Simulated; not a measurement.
Runs of the program on YN. The structure is cubic, space group Fm-3m (No. 225). Conventional cell: a = 4.877 Å, b = 4.877 Å, c = 4.877 Å, α = 90.00°, β = 90.00°, γ = 90.00°. Around Y (site symmetry m-3m) lie 6 N at 2.44 Å. Around N (site symmetry m-3m) lie 6 Y at 2.44 Å.

```csv
task,level,potentials or basis,k mesh,cutoff (eV),smearing,phonons,basis error allowed,mesh quality,gap on the mesh (eV),pressure (GPa),V0 of scaled cells (Å³/atom),B0 (GPa)
band structure,PBEsol,"all-electron LAPW, scalar-relativistic",9 × 9 × 9,246,fermi-dirac 0.05 eV,-,0.001 eV/atom,not flagged,0.16,-2.1,-,-
single point,PBE,"all-electron LAPW, scalar-relativistic",6 × 6 × 6,227,fermi-dirac 0.04 eV,-,0.002 eV/atom,not flagged,0.17,3.1,-,-
equation of state,PBEsol,"all-electron LAPW, scalar-relativistic",9 × 9 × 9,-,fermi-dirac 0.05 eV,-,0.001 eV/atom,not flagged,-,-,14.32,(b)
phonons,PBE,"all-electron LAPW, scalar-relativistic",9 × 9 × 9,240,fermi-dirac 0.05 eV,-,0.002 eV/atom,not flagged,0.24,-,-,-
equation of state,LDA,"all-electron LAPW, scalar-relativistic",9 × 9 × 9,-,fermi-dirac 0.05 eV,-,0.001 eV/atom,not flagged,-,-,(c),182
equation of state,PBE,"all-electron LAPW, scalar-relativistic",9 × 9 × 9,-,fermi-dirac 0.05 eV,-,0.0005 eV/atom,not flagged,-,-,(a),159
phonons,PBEsol,all-electron PAW datasets made for the crystal,9 × 9 × 9,310,fermi-dirac 0.05 eV,method dfpt,-,not flagged,0.16,-,-,-
band structure,LDA,"all-electron LAPW, scalar-relativistic",9 × 9 × 9,245,fermi-dirac 0.05 eV,-,0.001 eV/atom,not flagged,0.15,-5.9,-,-
single point,PBE,"all-electron LAPW, scalar-relativistic",5 × 5 × 5,227,fermi-dirac 0.04 eV,-,0.002 eV/atom,coarse,0.34,3.3,-,-
single point,PBE,"all-electron LAPW, scalar-relativistic",5 × 5 × 5,216,fermi-dirac 0.03 eV,-,0.003 eV/atom,coarse,0.34,3.3,-,-
single point,PBE,"all-electron LAPW, scalar-relativistic",9 × 9 × 9,246,fermi-dirac 0.05 eV,-,0.001 eV/atom,not flagged,0.24,3.0,-,-
single point,PBE,all-electron PAW datasets made for the crystal,6 × 6 × 6,280,fermi-dirac 0.05 eV,-,-,not flagged,0.17,3.1,-,-
```

Alike in all rows: no spin polarisation; cell as given.

Estimate the missing entries.

(a) 14.76; (b) 171; (c) 14.00.

Caveats: some runs use coarse meshes; an odd mesh through Γ misses points on the zone boundary, where band edges often lie (some runs); the program warned that the printed levels may be off, so bands, gaps and densities of states are rough (some runs).

A k mesh can miss the band edges, and the runs leave out spin-orbit coupling on Y.

Not every run made on this cell is shown here.

Time and hardware: 12 timed runs behind this needed 0.8 to 54 s of wall time each (median 12 s), on one thread of various AMD EPYC, Arm Neoverse and Intel Xeon processors. Among them: PBE single point (5 runs, 2 atoms), 0.8 to 6.3 s each; PBEsol band structure (2 atoms), 11 s; PBEsol phonon run, 28 s; PBE equation of state (2 atoms), 42 s; PBE phonon run, 53 s; PBEsol equation of state (2 atoms), 54 s. This isn't a like-for-like benchmark. The hosts were shared, so the times are rough. The program was a development build.
